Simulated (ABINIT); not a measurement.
# SnPt (P6_3/mmc) in ABINIT: convergence with nband

Aim: find how far nband must go before the results for SnPt settle, at LDA. This setting moves, with any that are tied to it; all else stays.

Program: ABINIT 10.8.3 (patched build). These are calculated values, not measurements. Logs are shortened: lines on timing, memory, paths and dates and some standing lists are left out, and cuts for length are marked. The log counts tension as positive stress, the text compression.

### Step 1. The structure

The structure is hexagonal, space group P6_3/mmc (No. 194). The conventional cell has a = 4.101 Å, b = 4.101 Å, c = 5.441 Å, α = 90.00°, β = 90.00°, γ = 120.00°. Pt (site symmetry -3m) has 2 Pt at 2.72 Å and 6 Sn at 2.73 Å as nearest neighbours. Around Sn (site symmetry -6m2) lie 6 Pt at 2.73 Å.

### Step 2. With nband 25

run.abi reads:

```
# Pseudopotentials
pp_dirpath "./"
pseudos "Pt.LDA_PW-JTH.xml, Sn.LDA_PW-JTH.xml"

# Structure
acell 3*1.0 Angstrom
rprim
     4.1014000000     0.0000000000     0.0000000000
    -2.0507000000     3.5519165911     0.0000000000
     0.0000000000     0.0000000000     5.4405000000
ntypat 2
znucl 78 50
natom 4
typat 1 1 2 2
xcart
     0.0000000000     0.0000000000     5.1405274905
     0.0000000000     0.0000000000     0.0000000000
     3.8752613642     2.2373831913     7.7107912358
    -0.0000000004     4.4747663834     2.5702637453

# Plane-wave basis
ecut 598.650497 eV
pawecutdg 44.0

# k points
kptopt 1
ngkpt 8 8 5
nshiftk 1
shiftk 0.0 0.0 0.0

# Exchange and correlation
ixc 7

# Bands and occupations
nband 25
occopt 7
tsmear 0.00183747

# SCF cycle
nstep 100
tolvrs 1.0e-9

# Output
iomode 3
prtwf 0
prtden 0
prteig 0
prtebands 0
enunit 2
```

Potentials or basis: JTH PAW LDA v2.0.

Started as:

```sh
$ abinit run.abi > log 2>&1
```

Run time: 3.4 min. Hardware: 1 thread of Arm Neoverse V2, shared host; peak memory 0.16 GiB.

The run converged. Its results:

```
Free energy                                           : -5284.5985 eV
Pressure                                              : -2.0 GPa
Band gap on the k mesh                                : none (metal or under the smearing width)
Valence electrons inside the program's atomic spheres : Pt 8.72; Sn 12.02
```

### Step 3. With nband 26

run.abi: that of step 2 with these lines changed.

```diff
@@ -34,3 +34,3 @@
 # Bands and occupations
-nband 25
+nband 26
 occopt 7
```

Potentials or basis: JTH PAW LDA v2.0.

Started as:

```sh
$ abinit run.abi > log 2>&1
```

Run time: 3.2 min. Hardware: 1 thread of Arm Neoverse V2, shared host; peak memory 0.16 GiB.

Results (log left out):

```
Free energy                                           : -5284.6233 eV
Pressure                                              : -2.0 GPa
Band gap on the k mesh                                : none (metal or under the smearing width)
Valence electrons inside the program's atomic spheres : Pt 8.72; Sn 12.02
```

### Step 4. With nband 27

run.abi: that of step 3 with these lines changed.

```diff
@@ -34,3 +34,3 @@
 # Bands and occupations
-nband 26
+nband 27
 occopt 7
```

Started as:

```sh
$ abinit run.abi > log 2>&1
```

It took 2.4 min on 1 thread of Arm Neoverse V2, shared host; peak memory 0.17 GiB.

The run converged. Its results:

```
Free energy                                           : -5284.6233 eV
Pressure                                              : -2.0 GPa
Band gap on the k mesh                                : none (metal or under the smearing width)
Valence electrons inside the program's atomic spheres : Pt 8.72; Sn 12.02
```

### Step 5. With nband 29

run.abi: that of step 4 with these lines changed.

```diff
@@ -34,3 +34,3 @@
 # Bands and occupations
-nband 27
+nband 29
 occopt 7
```

Started as:

```sh
$ abinit run.abi > log 2>&1
```

Run time: 2.4 min. Hardware: 1 thread of Arm Neoverse V2, shared host; peak memory 0.17 GiB.

The run converged. Its results:

```yaml
Free_energy: -5284.6233 eV
Pressure: -2.0 GPa
Band_gap_on_the_k_mesh: none (metal or under the smearing width)
Valence_electrons_inside_the_program's_atomic_spheres: Pt 8.72; Sn 12.02
```

### Step 6. With nband 33

run.abi: that of step 5 with these lines changed.

```diff
@@ -34,3 +34,3 @@
 # Bands and occupations
-nband 29
+nband 33
 occopt 7
```

Potentials or basis: JTH PAW LDA v2.0.

Started as:

```sh
$ abinit run.abi > log 2>&1
```

It took 4 min on 1 thread of Arm Neoverse V2, shared host; peak memory 0.17 GiB.

It converged, with:

- Free energy: -5284.6233 eV
- Pressure: -2.0 GPa
- Band gap on the k mesh: none (metal or under the smearing width)
- Valence electrons inside the program's atomic spheres: Pt 8.72; Sn 12.02

### Step 7. With nband 39

run.abi: that of step 6 with these lines changed.

```diff
@@ -34,3 +34,3 @@
 # Bands and occupations
-nband 33
+nband 39
 occopt 7
```

Potentials or basis: JTH PAW LDA v2.0.

Started as:

```sh
$ abinit run.abi > log 2>&1
```

run.abo:

```text
.Version 10.8.3 of ABINIT
 Symmetries : space group P6_3/m m c (#194); Bravais hP (primitive hexag.)
================================================================================
 Values of the parameters that define the memory need of the present run
     intxc =       0    ionmov =       0      iscf =      17    lmnmax =      18
     lnmax =       6     mgfft =      45  mpssoang =       3    mqgrid =    3070
     natom =       4  nloc_mem =       2    nspden =       1   nspinor =       1
    nsppol =       1      nsym =      24    n1xccc =       1    ntypat =       2
    occopt =       7   xclevel =       1
       mpw =        2644          nfft =       58320          nkpt =          30
 PAW method is used; the additional fine FFT grid is defined by:
   mgfftf=        64    nfftf =    147456
================================================================================
================================================================================

--------------------------------------------------------------------------------
------------- Echo of variables that govern the present computation ------------
--------------------------------------------------------------------------------
 -outvars: echo values of preprocessed input variables --------
            acell      1.8897261259E+00  1.8897261259E+00  1.8897261259E+00 Bohr
              amu      1.95080000E+02  1.18710000E+02
             ecut      2.20000000E+01 Hartree
           enunit           2
              ixc           7
         kptrlatt        8    0    0      0    8    0      0    0    5
          kptrlen      5.14052749E+01
            natom           4
            nband          39
            ngfft          36      36      45
          ngfftdg          48      48      64
             nkpt          30
            nstep         100
             nsym          24
           ntypat           2
           occopt           7
        pawecutdg      4.40000000E+01 Hartree
           prtden           0
        prtebands           0
           prteig           0
            prtwf           0
            rprim      4.1014000000E+00  0.0000000000E+00  0.0000000000E+00
                      -2.0507000000E+00  3.5519165911E+00  0.0000000000E+00
                       0.0000000000E+00  0.0000000000E+00  5.4405000000E+00
          spgroup         194
           tolvrs      1.00000000E-09
           tsmear      1.83747000E-03 Hartree
            typat      1  1  2  2
           useylm           1
           xangst      0.0000000000E+00  0.0000000000E+00  2.7202499991E+00
                       0.0000000000E+00  0.0000000000E+00 -9.2623067503E-10
                       2.0507000000E+00  1.1839721970E+00  4.0803749991E+00
                       8.0776780981E-17  2.3679443941E+00  1.3601249991E+00
            xcart      0.0000000000E+00  0.0000000000E+00  5.1405274923E+00
                       0.0000000000E+00  0.0000000000E+00 -1.7503223052E-09
                       3.8752613664E+00  2.2373831931E+00  7.7107912393E+00
                       1.5264599339E-16  4.4747663862E+00  2.5702637453E+00
             xred      0.0000000000E+00  0.0000000000E+00  4.9999999983E-01
[... 177 lines left out ...]
   0.14172    0.14172    0.17635    0.17635    0.22347    0.22347    0.33965    0.36098
   0.36098    0.43676    0.47112    0.49058    0.49058    0.50715    0.54412    0.54412
   0.62316    0.62505    0.62505    0.68045    0.71636    0.72062    0.74972
      occupation numbers for kpt#   1
   2.00000    2.00000    2.00000    2.00000    2.00000    2.00000    2.00000    2.00000
   2.00000    2.00000    2.00000    2.00000    2.00000    2.00000    2.00000    2.00000
   2.00000    2.00000    2.00000    2.00000    2.00000    2.00000    0.00000    0.00000
   0.00000    0.00000    0.00000    0.00000    0.00000    0.00000    0.00000    0.00000
   0.00000    0.00000    0.00000    0.00000    0.00000    0.00000    0.00000
 prteigrs : prtvol=0 or 1, do not print more k-points.

 Fermi (or HOMO) energy (eV) =   8.08947   Average Vxc (eV)= -11.45255
 Eigenvalues (   eV  ) for nkpt=  30  k points:
 kpt#   1, nband= 39, wtk=  0.00313, kpt=  0.0000  0.0000  0.0000 (reduced coord)
 -13.42698  -13.42698  -13.37292  -13.37292  -13.36788  -13.35476  -13.35476  -13.34932
 -13.32728  -13.32728   -3.46512    1.47444    1.80828    2.26825    2.63410    2.63410
   3.85648    3.85648    4.79868    4.79868    6.08088    6.08088    9.24246    9.82272
   9.82272   11.88493   12.81972   13.34947   13.34947   13.80028   14.80621   14.80621
  16.95714   17.00837   17.00837   18.51606   19.49327   19.60905   20.40106
 prteigrs : prtvol=0 or 1, do not print more k-points.

--- !EnergyTerms
iteration_state     : {dtset: 1, }
comment             : Components of total free energy in Hartree
kinetic             :  3.91835763418863E+01
hartree             :  5.23899935172163E+01
xc                  : -1.93781948535043E+01
Ewald energy        : -1.61531937987323E+02
psp_core            :  9.93441074335821E+00
local_psp           : -1.52244333440255E+02
PAW spherical_terms :  3.74402141202927E+01
internal            : -1.94206271558328E+02
'-kT*entropy'       : -6.69305023451466E-05
total_energy        : -1.94206338488830E+02
total_energy_eV     : -5.28462368803729E+03
...

--- !EnergyTermsDC
iteration_state     : {dtset: 1, }
comment             : '"Double-counting" decomposition of free energy'
band_energy         : -6.01849924883917E+00
Ewald energy        : -1.61531937987323E+02
psp_core            :  9.93441074335821E+00
xc_dc               : -5.58780907050309E+01
PAW spherical_terms :  1.92878591305789E+01
internal            : -1.94206258067256E+02
'-kT*entropy'       : -6.69305023451466E-05
total_energy_dc     : -1.94206324997758E+02
total_energy_dc_eV  : -5.28462332092651E+03
...

--- !EnergyTermsWithPAWCore
iteration_state     : {dtset: 1, }
comment             : 'Components of total free energy, including PAW core contributions'
Total energy        : -4.91511734735982E+04
Total energy DC     : -4.91511734601071E+04
Total energy (eV)   : -1.33747156583330E+06
Total energy DC (eV): -1.33747156546619E+06
...

 Cartesian components of stress tensor (hartree/bohr^3)
  sigma(1 1)=  5.81326363E-05  sigma(3 2)=  0.00000000E+00
  sigma(2 2)=  5.81326361E-05  sigma(3 1)=  0.00000000E+00
  sigma(3 3)=  8.99862536E-05  sigma(2 1)=  0.00000000E+00

-Cartesian components of stress tensor (GPa)         [Pressure= -2.0227E+00 GPa]
- sigma(1 1)=  1.71032121E+00  sigma(3 2)=  0.00000000E+00
- sigma(2 2)=  1.71032120E+00  sigma(3 1)=  0.00000000E+00
- sigma(3 3)=  2.64748699E+00  sigma(2 1)=  0.00000000E+00

== END DATASET(S) ==============================================================
================================================================================

 -outvars: echo values of variables after computation  --------
            acell      1.8897261259E+00  1.8897261259E+00  1.8897261259E+00 Bohr
           etotal     -1.9420632500E+02
            fcart     -0.0000000000E+00 -0.0000000000E+00 -0.0000000000E+00
                      -0.0000000000E+00 -0.0000000000E+00 -0.0000000000E+00
                       6.9482932080E-29 -1.2034796862E-28 -0.0000000000E+00
                      -6.9482932080E-29  1.2034796862E-28 -0.0000000000E+00
            rprim      4.1014000000E+00  0.0000000000E+00  0.0000000000E+00
                      -2.0507000000E+00  3.5519165911E+00  0.0000000000E+00
                       0.0000000000E+00  0.0000000000E+00  5.4405000000E+00
           strten      5.8132636328E-05  5.8132636134E-05  8.9986253603E-05
                       0.0000000000E+00  0.0000000000E+00  0.0000000000E+00
           xangst      0.0000000000E+00  0.0000000000E+00  2.7202499991E+00
                       0.0000000000E+00  0.0000000000E+00 -9.2623067503E-10
                       2.0507000000E+00  1.1839721970E+00  4.0803749991E+00
                       8.0776780981E-17  2.3679443941E+00  1.3601249991E+00
             xred      0.0000000000E+00  0.0000000000E+00  4.9999999983E-01
                       0.0000000000E+00  0.0000000000E+00 -1.7024734400E-10
                       6.6666666667E-01  3.3333333333E-01  7.4999999983E-01
                       3.3333333333E-01  6.6666666667E-01  2.4999999983E-01
 Calculation completed.
```

Run time: 2.8 min. Hardware: 1 thread of Arm Neoverse V2, shared host; peak memory 0.18 GiB.

Results:

```yaml
Free_energy: -5284.6233 eV
Pressure: -2.0 GPa
Band_gap_on_the_k_mesh: none (metal or under the smearing width)
Valence_electrons_inside_the_program's_atomic_spheres: Pt 8.72; Sn 12.02
```

### Step 8. The series at a glance

```csv
nband,"energy less the tightest run, at zero smearing (meV/atom)",pressure (GPa),SCF cycles,CPU time (s),peak memory (GiB)
25,6.18,-1.98,36,200,0.16
26,0.00,-2.02,33,190,0.16
27,0.00,-2.02,22,140,0.17
29,0.00,-2.02,21,150,0.17
33,0.00,-2.02,31,240,0.17
39,0.00,-2.02,17,170,0.18
```

Against the tightest run, the energy stays within 1 meV/atom from 26 on; the pressure stays within 0.1 GPa from 25 on. The tightest run that finished is the yardstick and may itself not be fully converged.
